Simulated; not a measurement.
# KAlO2 with a K vacancy — gradients around a point defect

Defect: a K vacancy, cell charge -1, 31 atoms; a supercell of KAlO2 (space group Fd-3m) built from a measured structure from the Crystallography Open Database (COD) (listed for 1023 K), with the ions relaxed around the defect (PBE).

Space group P-43m (No. 215); a = 7.8329 Å.

| site | Wyckoff | site symmetry | x | y | z |
| --- | --- | --- | --- | --- | --- |
| K1 | 3c | -42.m | 0.5000 | 0.5000 | 0.0000 |
| K4 | 4e | .3m | 0.1939 | 0.1939 | 0.1939 |
| Al8 | 4e | .3m | 0.7493 | 0.7493 | 0.7493 |
| Al12 | 1b | -43m | 0.5000 | 0.5000 | 0.5000 |
| Al13 | 3d | -42.m | 0.0000 | 0.0000 | 0.5000 |
| O16 | 4e | .3m | 0.6253 | 0.6253 | 0.6253 |
| O17 | 12i | ..m | 0.1238 | 0.1238 | 0.6271 |

One atom of each set is listed.

The vacancy sits at fractional position (0.0000, 0.0000, 0.0000).

All values are calculated (DFT, PBE, plane waves and PAW, scalar-relativistic, 420 eV cutoff, Γ-centred 3×3×3 k-points, Fermi–Dirac smearing 0.01 eV, cell charge -1), not measured.

V_zz is the principal component of the electric field gradient with the largest magnitude, η = (V_xx − V_yy)/V_zz and C_Q = eQV_zz/h.

Moments used: Q(39K) = 60.30 mb; Q(17O) = -25.58 mb; Q(27Al) = 146.6 mb.

(1) List the sites by distance from the defect with their parameters.

## Answers

(1) The run is not spin-polarised.

```csv
site,atoms alike,distance (Å),to the next image (Å),V_zz (10²¹ V/m²),η,C_Q (MHz)
K4,4,2.63,6.67,2.82,0.00,4.11
O17,12,3.23,5.10,1.94,0.30,-1.20
Al8,4,3.40,6.49,-0.74,0.00,-2.63
Al13,3,3.92,3.92,-0.23,0.00,-0.812
O16,4,5.08,6.42,1.90,0.00,-1.18
K1,3,5.54,5.54,-0.66,0.00,-0.968
Al12,1,6.78,6.78,0.00,–,0
```

In the pure host the sites of O aren't cubic and carry a gradient already, which isn't given here, so their values aren't the defect's effect alone. Those of Al and K are cubic there, without a gradient.

The defect repeats with the cell of 31 atoms, so it feels its images. Al13, K1 and Al12 lie about as near to a second image as to the first, so V_zz and η there (zeros too) aren't those beside a lone defect. A uniform background compensates the cell's charge. The cell keeps the host's lattice, and with the defect in it the PBE pressure is 8 GPa (in a charged cell this depends on the convention for the mean potential).

The relaxation (6 steps) took 3.1 min of wall time (3.1 min of CPU time) and 0.79 GiB at its peak, on 1 thread of Arm Neoverse V1 (aarch64; 8 cores open to the job, memory cap 2.5 GiB, no GPU), a shared host with a load of 0.5 a core.
